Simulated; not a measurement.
**MgCu2 under changes of volume**

One of the cells (14.421 Å³/atom); the others are scaled copies at fixed shape and fractional positions:

```
Cu Mg
1.0
     0.00000    3.51050    3.51050
     3.51050    0.00000    3.51050
     3.51050    3.51050    0.00000
Cu Mg
4 2
Direct
  0.12500 0.62500 0.12500
  0.12500 0.12500 0.62500
  0.62500 0.12500 0.12500
  0.12500 0.12500 0.12500
  0.75000 0.75000 0.75000
  0.50000 0.50000 0.50000
```

* Program: an electronic-structure code
* Functional: PBE
* Potentials or basis: built-in PAW
* Cutoff: 420 eV (not typed: the program's choice for these potentials)
* k mesh: 7 × 7 × 7
* Occupations: fermi-dirac, width 0.05 eV
* Spin: no spin polarisation

```tsv
volume (Å³/atom)	energy over the lowest point (meV/atom)	pressure (GPa)
13.555	23.57	8.0
13.844	11.57	5.4
14.132	3.94	3.1
14.421	?	?
14.709	0.00	-0.8
14.998	2.90	-2.4
15.286	8.61	-3.9
```

Question: What does the run at 14.421 Å³/atom give?

Answer: Energy over the lowest point 0.22 meV/atom; pressure 1.1 GPa.

Worked out: A Birch-Murnaghan fit of order 3 (a polynomial in V^(-2/3)) to the other rows has its minimum at 14.58 Å³/atom with B0 = V·E''(V) = 92 GPa and B' = 4.5. It gives 0.22 meV/atom at 14.421 Å³/atom, against the run's 0.22, and -dE/dV = 1.1 GPa, against 1.1.

Energies are extrapolated to zero smearing.

Time and hardware: 7 timed runs behind this (PBE single point; inputs of 6 atoms) took 3 to 4.5 s of wall time each (median 3.2 s), on 2 threads of Arm Neoverse V1. Launch command: `dft run input.yaml --threads 2 --pin off --max-ram 5120MiB --backend cpu --events-out ev --progress --plain --runs-dir out`. The hosts were shared, so the times are rough. The program was a development build.
